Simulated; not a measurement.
Ni3Ge:

```
CELL_PARAMETERS angstrom
3.53033 0.00000 0.00000
0.00000 3.53033 0.00000
0.00000 0.00000 3.53033
ATOMIC_POSITIONS crystal
Ge 0.00000 0.00000 0.00000
Ni 0.50000 0.50000 0.00000
Ni 0.00000 0.50000 0.50000
Ni 0.50000 0.00000 0.50000
```

The cell comes from a database or a generator and needn't be the stable form of this composition.

Base run:

| Item | Value |
| --- | --- |
| Program | unnamed code |
| Functional | PBEsol |
| Potentials or basis | built-in PAW |
| Cutoff | 420 eV (not typed: the program's choice for these potentials) |
| k mesh | 6 × 6 × 6 |
| Occupations | fermi-dirac, width 0.05 eV |
| Spin | collinear spin, ferromagnetic start |
| Starting moments | [0.0, 1.2666666667, 1.2666666667, 1.2666666667] μB |
| Fixed moment | 3.8 μB |

Its results: pressure 12.3 GPa; site moments Ge +0.23; Ni +1.11 μB.

**Question.** After a change of settings the same cell gave: pressure 32.2 GPa; site moments Ge +0.48; Ni +1.60 μB. Which change was it?
A. fixed moment from 3.8 μB to 6 μB; moments at the start from [0.0, 1.27, 1.27, 1.27] to [0.0, 2.0, 2.0, 2.0]
B. fixed moment from 3.8 μB to 1.5 μB; moments at the start from [0.0, 1.27, 1.27, 1.27] to [0.0, 0.5, 0.5, 0.5]
C. fixed moment from 3.8 μB to 2.2 μB; moments at the start from [0.0, 1.27, 1.27, 1.27] to [0.0, 0.73, 0.73, 0.73]
D. fixed moment from 3.8 μB to 3 μB; moments at the start from [0.0, 1.27, 1.27, 1.27] to [0.0, 1.0, 1.0, 1.0]

**Answer.** A.

Caveats: the total moment is fixed, so each spin has its own Fermi level; the PAW data sets come from PBE, with cores solved anew for the run's functional, which leaves a small shift of forces and pressure; the thresholds are loose for stress; the pressure on the cell as given is tens of GPa (some runs).

Run times: 7 timed runs behind this (PBEsol single point; inputs of 4 atoms) needed 2.1 to 3.8 s of wall time each (median 2.7 s), on 2 threads of Arm Neoverse V2. Launch command: `dft run input.yaml --threads 2 --pin off --max-ram 5632MiB --backend cpu --events-out ev --progress --plain --runs-dir out`. The hosts were shared, so the times are rough. The program was a development build.
